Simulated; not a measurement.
MoSe2 (R3m) from a database structure at its r2SCAN+rVV10 geometry, run in a plane-wave code at 2 levels of theory. Calculated for a static, non-magnetic cell.

The LDA input:
```yaml
crystal:
  lattice:
    - [1.6541570353, 0.9550280096, 6.5329615161]
    - [-1.6541570353, 0.9550280096, 6.5329615161]
    - [0.0, -1.9100560193, 6.5329615161]
  atoms:
    - { symbol: Mo, position: [0.6667997438, 0.6667997438, 0.6667997438] }
    - { symbol: Se, position: [0.4179202111, 0.4179202111, 0.4179202111] }
    - { symbol: Se, position: [0.2489470451, 0.2489470451, 0.2489470451] }
kpoints:
  mp_grid: { grid: [10, 10, 10] }
  band_path:
    path:
      - [0.0, 0.0, 0.0]
      - [-0.5, -0.5, -0.5]
      - [-0.5, -0.1809135792, -0.8190864208]
      - [-0.1809135792, 0.1809135792, -0.5]
      - [0.0, 0.0, -0.5]
      - [0.0, 0.3404567896, -0.3404567896]
      - [-0.3404567896, 0.0, -0.6595432104]
      - [-0.5, 0.0, -0.5]
      - [0.0, 0.1875, -0.1875]
      - [-0.1628222213, 0.1628222213, -0.5]
    npoints: 1
hamiltonian:
  xc: lda
scf:
  occupations: { method: fixed }
  n_extra_bands: 4
output:
  forces: true
  stress: true
  eigenvalues: true
```

Main results, then, where recorded, the levels near the gap in eV from the Fermi energy (columns number the bands from 0), one row a point of the path (Γ, T, H₂, H₀, L, S₀, S₂, F, Γ–S₀ (0.55), H₀–L (0.10)):
```
Crystal: 3 atoms, lattice volume = 61.923 Å³
Symmetry: 6 space group operations
Space group: R3m (ITA 160)
```
```
Basis set: ecut = 420 eV, 1239 PW (Γ), FFT grids on a1−a3, a2−a3, a3
k-points: 116 of 1000 (time reversal used)
SCF 1 converged in 7 iterations: F = -15611.517565 eV  dr2 = 8.97e-8
Free energy (F): -15611.517565 eV
Fermi energy:    11.753166 eV
--- Forces (eV/Å), atoms counted from 1 ---
  atom   1  Mo      0.00000      0.00000    -0.00077
  atom   2  Se      0.00000      0.00000    -0.29360
  atom   3  Se      0.00000      0.00000      0.29429
--- Stress (GPa, compression-positive) ---
       -4.894475       0.000000       0.000000
        0.000000      -4.894475       0.000000
        0.000000       0.000000      -3.725973
  P = ⅓ Tr σ = -4.5050 GPa (-45.050 kbar)
```
```tsv
band_19	band_20	band_21	band_22	band_23	band_24	band_25
-1.609	-1.609	-1.060	-0.849	2.385	2.385	2.775
-2.602	-1.582	-1.582	0.000	2.498	2.498	2.632
-3.865	-3.410	-2.446	-0.434	1.071	2.081	2.766
-3.865	-3.410	-2.446	-0.434	1.071	2.081	2.766
-3.250	-2.015	-1.203	-0.993	1.500	1.792	3.371
-3.872	-3.349	-2.488	-0.422	1.046	2.088	2.747
-3.872	-3.349	-2.488	-0.422	1.046	2.088	2.747
-3.169	-2.572	-1.205	-1.034	1.457	1.937	2.858
-3.235	-2.323	-1.390	-1.071	0.850	1.784	2.337
-3.833	-3.331	-2.492	-0.424	1.035	2.066	2.724
```

The LDA gap is indirect, 0.85 eV (T to Γ–S₀ (0.55 of the way from Γ)), below the direct gap of 1.46 eV at H₀–L (0.10 of the way from H₀).

HSE06. Against the first input these blocks differ (the band path and keys that only write files left aside):
```yaml
kpoints:
  mp_grid: { grid: [6, 6, 6] }
hamiltonian:
  xc: hse06
```

```
Basis set: ecut = 420 eV, 1239 PW (Γ), FFT grids on a1−a2, a2, −a2+a3
k-points: 32 of 216 (time reversal used)
SCF 1 stopped early in 5 iterations: F = -15896.193212 eV  dr2 = 5.12e-5
Exchange kernel: α = 0.2500, screened, ω = 0.2079 Å⁻¹, Wigner–Seitz truncation, v(0) = 1045.2870 eV·Å³, q-mesh 6×6×6
SCF 2 stopped early in 7 iterations: F = -15901.139333 eV  dr2 = 1.48e-6
hybrid outer 1: dexx = +1.179e-2 eV, tail = 1.11e-4 eV
SCF 3 converged in 7 iterations: F = -15901.139635 eV  dr2 = 7.13e-10
hybrid outer 2: dexx = +8.745e-7 eV, tail = 3.98e-8 eV, Δε = 1.52e-3 eV, ΔF = 9.38e-3 eV/Å
SCF 4 converged in 2 iterations: F = -15901.139636 eV  dr2 = 2.73e-10
hybrid outer 3: dexx = +6.771e-10 eV, tail = 7.02e-10 eV, Δε = 8.04e-5 eV, ΔF = 1.67e-4 eV/Å
Free energy (F): -15901.139636 eV
Fermi energy:    11.683951 eV
--- Forces (eV/Å), atoms counted from 1 ---
  atom   1  Mo      0.00000      0.00000    -0.00375
  atom   2  Se      0.00000      0.00000    -0.34630
  atom   3  Se      0.00000      0.00000      0.35003
--- Stress (GPa, compression-positive) ---
       -2.196798       0.000000       0.000000
        0.000000      -2.196798       0.000000
        0.000000       0.000000      -1.100937
  P = ⅓ Tr σ = -1.8315 GPa (-18.315 kbar)
```
```tsv
band_19	band_20	band_21	band_22	band_23	band_24	band_25
-1.762	-1.762	-1.140	-1.043	3.061	3.061	3.484
-2.965	-1.729	-1.729	0.000	3.186	3.186	3.320
-4.375	-3.827	-2.796	-0.408	1.543	2.800	3.519
-4.375	-3.827	-2.796	-0.408	1.543	2.800	3.519
-3.636	-2.307	-1.356	-1.161	2.097	2.446	4.233
-4.381	-3.762	-2.840	-0.393	1.516	2.805	3.500
-4.381	-3.762	-2.840	-0.393	1.516	2.805	3.500
-3.545	-2.913	-1.382	-1.186	2.047	2.605	3.693
-3.624	-2.619	-1.616	-1.205	1.408	2.416	3.066
-4.335	-3.739	-2.847	-0.395	1.504	2.782	3.473
```

HSE06 gives an indirect gap of 1.41 eV, from T to Γ–S₀ (0.55 of the way from Γ); the least direct gap is 1.90 eV at H₀–L (0.08 of the way from H₀). The mean pressure at these positions is -1.8 GPa, compression counted positive. The stress of a hybrid is loosely converged here.

The hybrids run on coarser meshes, which limits their stresses and small splittings of levels.

Totals of different functionals can't be compared.

The runs are scalar-relativistic, without spin-orbit coupling.

Time and hardware: 5 timed runs behind this (inputs of 3 atoms) took 10 s to 4.5 min of wall time each (median 40 s), on 2 threads of Arm Neoverse V1. Among them: LDA single point, 10 s; r2SCAN+rVV10 relaxation, 2.1 min; HSE06 single point, 4.5 min. Launch command: `dft run input.yaml --threads 2 --pin off --max-ram 2211MiB --backend cpu --events-out ev --progress --plain --runs-dir out`. This isn't a like-for-like benchmark. The hosts were shared, so the times are rough. The program was a development build.
